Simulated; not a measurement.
Input for the program (plane-wave DFT, PAW):

```yaml
crystal:
  lattice:
    - [2.0487049478, 1.1828203531, 6.6357519295]
    - [-2.0487049478, 1.1828203531, 6.6357519295]
    - [0.0, -2.3656407062, 6.6357519295]
  atoms:
    - { symbol: Ag, position: [0.5, 0.5, 0.5] }
    - { symbol: Bi, position: [0.0, 0.0, 0.0] }
    - { symbol: S, position: [0.2496272235, 0.2496272235, 0.2496272235] }
    - { symbol: S, position: [0.7503727765, 0.7503727765, 0.7503727765] }
basis:
  ecutwfc: 500
kpoints:
  mp_grid: { grid: [12, 12, 12] }
hamiltonian:
  xc: r2scan
scf:
  occupations: { method: gaussian, width: 0.05 }
output:
  forces: true
  stress: true
  eigenvalues: true
```

It can be run as
```bash
dft run input.yaml --threads 1 --pin off --backend cpu --events-out ev --progress --plain --runs-dir out  # memory cap (--max-ram) not shown
```

Theory: DFT r2SCAN, scalar-relativistic, plane waves, PAW.

From the run's log, abridged:

```
Pseudopotentials: kind: paw
Pseudopotential: Ag, paw, valence charge 19, recommended cutoff 500 eV (meta_gga)
Pseudopotential: Bi, paw, valence charge 15, recommended cutoff 500 eV (meta_gga)
Pseudopotential: S, paw, valence charge 6, recommended cutoff 500 eV (meta_gga)
Functional definition: r2SCAN
Crystal: 4 atoms, lattice volume = 96.481 Å³
Basis set: ecut = 500 eV, 2467 PW (Γ), FFT grids on a1−a3, a2−a3, a3, exchange–correlation on 120×120×216 points (64 copies of the dense FFT grid, shifted against one another)
Bands: 28, of which v1, the nominal top of the filled ones, is band 23 counted from 1 (22 counted from 0)
Symmetry: 12 space group operations
Space group: R-3m (ITA 166), of the structure as read, at distance tolerance 4.6e-5 Å
k-points: 189 of 1728
Initial density: superposition of atomic densities (neutral atoms: chi_scale 0, normalization atom), corrected by the library's trained network
Initial wavefunctions: pseudopotential atomic-orbital guess
Functional: x = r2scan, c = r2scan; τ floored in thin density (d = 2e-4 eV/Å³)
SCF iter   1: F=—  HF=-21827.759689 eV  |F-HF|=—  |Δ(HF+E_count)|=         —  Δρ=7.11e-3  dr2=5.73e-2  dr2_τ=1.00e-2  ethr=1.77e-3  ⟨swp⟩=6.4  Hψ=22690  notcnv=0
SCF iter   2: F=—  HF=-21827.761989 eV  |F-HF|=—  |Δ(HF+E_count)|=   2.30e-3  Δρ=3.46e-3  dr2=8.79e-3  dr2_τ=9.40e-4  ethr=1.25e-4  ⟨swp⟩=2.6  Hψ=9097  notcnv=0  defer=189
SCF iter   3: F=—  HF=-21827.762074 eV  |F-HF|=—  |Δ(HF+E_count)|=   8.53e-5  Δρ=1.20e-3  dr2=1.10e-3  dr2_τ=4.43e-5  ethr=1.91e-5  ⟨swp⟩=1.3  Hψ=5309  notcnv=0
automatic band count: iteration 3 solves 27 bands in place of 28: the levels show a gap, and the empty bands left out lie too high to hold charge; the band table lists the bands solved (type scf.n_extra_bands for more)
SCF iter   4: F=—  HF=-21827.762180 eV  |F-HF|=—  |Δ(HF+E_count)|=   1.06e-4  Δρ=2.21e-4  dr2=4.47e-5  dr2_τ=1.69e-6  ethr=2.39e-6  ⟨swp⟩=2.0  Hψ=7288  notcnv=0
SCF iter   5: F=—  HF=-21827.762208 eV  |F-HF|=—  |Δ(HF+E_count)|=   2.78e-5  Δρ=4.43e-5  dr2=1.58e-6  dr2_τ=7.51e-8  ethr=9.72e-8  ⟨swp⟩=2.0  Hψ=7403  notcnv=0
SCF iter   6: F=-21827.762208 eV  HF=-21827.762208 eV  |F-HF|=6.26e-9  |Δ(HF+E_count)|=   6.03e-7  Δρ=7.14e-6  dr2=5.60e-8  dr2_τ=3.25e-9  ethr=2.17e-10  ⟨swp⟩=5.2  Hψ=28408  notcnv=0
SCF 1 converged in 6 iterations: F = -21827.762208 eV  dr2 = 5.60e-8
SCF converged after 6 iterations
Free energy (F): -21827.762208 eV
Harris-Foulkes:  -21827.762208 eV  (|F-HF|=6.26e-9)
Internal energy: -21827.762208 eV  (E = F + TS)
E sigma→0 (E₀):  -21827.762208 eV
Fermi energy:    8.833990 eV
--- Per-component energies (eV) ---
  E_band       = -504.871382
  E_kinetic    = 1036.400598
  E_local      = -4963.181315  (includes V_loc(G=0)·N_el)
  E_nonlocal   = 705.320826
  E_hartree    = 2009.645824
  E_xc         = -499.916201
  E_vxc        = -603.748749  (∫ρ·V_xc dr)
  E_paw        = -15832.225341  (= ΣΔE_a)
  E_vpaw       = -737.083304  (= ΣTr[D̂ρ^β])
  E_aug_tail   = -0.000198  (compensation charges beyond the density's cutoff)
  E_vtau       = 38.132987  (kinetic-family band-sum trace: ∫τ·v_τ [+ j·A + Jᵃ·Aᵃ] dr)
  E_ewald      = -4283.953104
  E_core_change = 0.146703  (= ΣΔE_core)
  E_smearing   =  0.000000  (= −TS)
--- Forces (eV/Å), atoms counted from 1 ---
  atom   1  Ag     0.00000000     0.00000000     0.00000000
  atom   2  Bi     0.00000000     0.00000000     0.00000000
  atom   3  S      0.00000000     0.00000000     0.09840766
  atom   4  S      0.00000000     0.00000000    -0.09840766
--- Stress (GPa, compression-positive) ---
       -4.376641       0.000000       0.000000
        0.000000      -4.376641       0.000000
        0.000000       0.000000      -4.823140
  P = ⅓ Tr σ = -4.5255 GPa (-45.255 kbar)
--- Band table (eV; the first three rows and the last of 189) ---
  k-point 0: bands = ["-84.4626", "-47.1379", "-47.1242", "-47.1242", "-15.5292", "-15.5292", "-15.5285", "-15.5092", "-15.5092", "-6.0038", "-4.2285", "-0.9244", "4.7046", "4.7046", "4.9792", "5.4282", "5.4282", "6.2734", "6.4178", "6.4178", "6.5980", "7.6889", "7.6889", "9.5919", "10.6856", "10.6856", "12.5992"]
  k-point 1: bands = ["-84.4626", "-47.1379", "-47.1242", "-47.1242", "-15.5298", "-15.5272", "-15.5272", "-15.5107", "-15.5095", "-5.9394", "-4.2062", "-0.9569", "4.5979", "4.6997", "4.8906", "5.3864", "5.3997", "5.7991", "6.4209", "6.6400", "7.1296", "7.1932", "7.5810", "9.9241", "10.4519", "10.8441", "13.1290"]
  k-point 2: bands = ["-84.4626", "-47.1379", "-47.1244", "-47.1242", "-15.5321", "-15.5233", "-15.5217", "-15.5147", "-15.5103", "-5.7499", "-4.1451", "-1.0770", "4.3372", "4.6672", "4.6980", "5.2821", "5.3545", "5.5980", "6.2422", "6.4205", "6.7517", "7.3281", "7.8690", "9.8670", "10.9062", "11.2145", "13.6597"]
  k-point 188: bands = ["-84.4626", "-47.1379", "-47.1242", "-47.1242", "-15.5292", "-15.5292", "-15.5285", "-15.5092", "-15.5092", "-5.8760", "-4.5300", "-0.5559", "4.4153", "4.6639", "4.6639", "5.4216", "5.4216", "5.9359", "6.8558", "6.8558", "7.1239", "7.1239", "7.6045", "9.2838", "11.1495", "11.1495", "13.9164"]
```

The run converged.

Spin–orbit coupling is left out, which can shift energies with elements as heavy as these.

Run time: the r2SCAN single point behind this (4 atoms in its input) took 61 s of wall time on one thread (processor not recorded). The program was a development build.
